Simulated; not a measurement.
This ZrC structure is the end of a relaxation. The cell was found from a structure generator's guess, not taken from experiment.

The calculation used DFT PBE, scalar-relativistic, plane waves, PAW. Cutoff 420 eV, Γ-centred mesh, Gaussian smearing, no spin polarisation.

```yaml
crystal:
  lattice:
    - [3.26967, 0.00000, 0.00000]
    - [-1.63484, 2.83162, 0.00000]
    - [0.00000, 0.00000, 2.94002]
  atoms:
    - { symbol: Zr, position: [0.00000, 0.00000, 0.00000] }
    - { symbol: C, position: [0.66667, 0.33333, 0.50000] }
```

Formation energies are uncorrected and refer to the elements' standard structures at the same level.

Task: What space group does it have?

Result: P-6m2 (No. 187), the tungsten carbide type. Conventional cell: a = 3.270 Å, c = 2.940 Å. Zr is surrounded by 6 C at 2.39 Å and 2 Zr at 2.94 Å; C is surrounded by 6 Zr at 2.39 Å.

Task: What is its formation energy per atom?

Result: −0.13 eV/atom.

Task: Is it a metal?

Result: Yes, bands cross the Fermi level on the 18×18×18 mesh.

Task: From what recipe could a structure generator have reached it?

Result: One such recipe: species swapped into a database cell of WC (P-6m2, No. 187). Other recipes can lead to the same cell.

The last run used an 18×18×18 mesh for its 2-atom cell and Gaussian smearing of 0.10 eV. The reference form of C is held partly by dispersion forces, which this level lacks. A structure relaxed within its symmetry needn't be a true minimum. Another cell of ZrC relaxed alike, in Fm-3m (a measured cell (COD)), lies 0.72 eV/atom lower, so this cell isn't the stable form at this level.

Wall time of the runs with 2 atoms in the input, where recorded: PBE single point (2 runs), 0.65 to 2.2 s each; PBE cell relaxation (3 runs), 6.6 to 38 s each. They ran on one thread of Intel Xeon 6975P-C (Granite Rapids). Launch command: `dft run input.yaml --threads 1 --pin off --max-ram 2560MiB --backend cpu --events-out ev --progress --plain --runs-dir out`. Each time covers all that its run computed. The hosts were shared with other jobs. The program was a development build.
